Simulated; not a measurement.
## Mo3S4: the relaxed cell by functional

The starting cell is an entry of the Crystallography Open Database (1984):

```yaml
crystal:
  lattice:
    - [4.60000, 2.65581, 3.62667]
    - [-4.60000, 2.65581, 3.62667]
    - [0.00000, -5.31162, 3.62667]
  atoms:
    - { symbol: Mo, position: [0.21290, 0.40550, 0.55040] }
    - { symbol: Mo, position: [0.55040, 0.21290, 0.40550] }
    - { symbol: Mo, position: [0.40550, 0.55040, 0.21290] }
    - { symbol: Mo, position: [0.78710, 0.59450, 0.44960] }
    - { symbol: Mo, position: [0.44960, 0.78710, 0.59450] }
    - { symbol: Mo, position: [0.59450, 0.44960, 0.78710] }
    - { symbol: S, position: [0.21711, 0.21711, 0.21711] }
    - { symbol: S, position: [0.78289, 0.78289, 0.78289] }
    - { symbol: S, position: [0.38690, 0.13180, 0.73680] }
    - { symbol: S, position: [0.73680, 0.38690, 0.13180] }
    - { symbol: S, position: [0.13180, 0.73680, 0.38690] }
    - { symbol: S, position: [0.61310, 0.86820, 0.26320] }
    - { symbol: S, position: [0.26320, 0.61310, 0.86820] }
    - { symbol: S, position: [0.86820, 0.26320, 0.61310] }
```

Atoms and cell were relaxed at zero pressure with plane-wave PAW DFT (one set of PAW datasets, made under PBE, for all functionals; 420 eV, r2SCAN 500 eV; 4×4×4 Γ-centred mesh, fermi-dirac occupations of width 0.100 eV; no spin polarisation, no spin-orbit coupling, no dispersion correction), keeping the symmetry (R-3, No. 148).

Problem. What cells and energies do LDA, PBEsol, PBE, r2SCAN give?

Solution. The relaxed conventional cells:

```tsv
functional	a (Å)	c (Å)	volume (Å³/atom)	formation energy (eV/atom)
LDA	9.078	10.747	18.26	-0.807
PBEsol	9.151	10.830	18.70	-0.770
PBE	9.309	10.959	19.58	-0.704
r2SCAN	9.279	10.910	19.37	-0.786
the entry	9.200	10.880	18.99	–
```

LDA gives the smallest volume and PBE the largest, 7.2 % more, the usual order, since LDA overbinds and PBE's gradient terms loosen the lattice. Against the entry's volume: LDA -3.8 %, PBEsol -1.5 %, PBE +3.1 %, r2SCAN +2.0 %; PBEsol and r2SCAN come about as near. The formation energies span 0.10 eV an atom, lowest under LDA.

Caveats: each relaxation keeps the start's symmetry, so a distorted cell may lie lower; computed cells are at 0 K with fixed nuclei, while the entry holds thermal expansion, often some tenths of a per cent in volume and more in soft crystals; formation energies are at zero smearing against the elements' usual phases under the same functional, gases as free molecules, uncorrected.

Cost: 5 timed runs behind this (inputs of 14 atoms) took 16 to 39 s of wall time each (median 18 s), on 4 threads of AMD EPYC 9R45 (Zen 5). Launch command: `dft run input.yaml --threads 4 --pin off --max-ram 10240MiB --backend cpu --events-out ev --progress --plain --runs-dir out`. The hosts were shared, and the program was a development build.
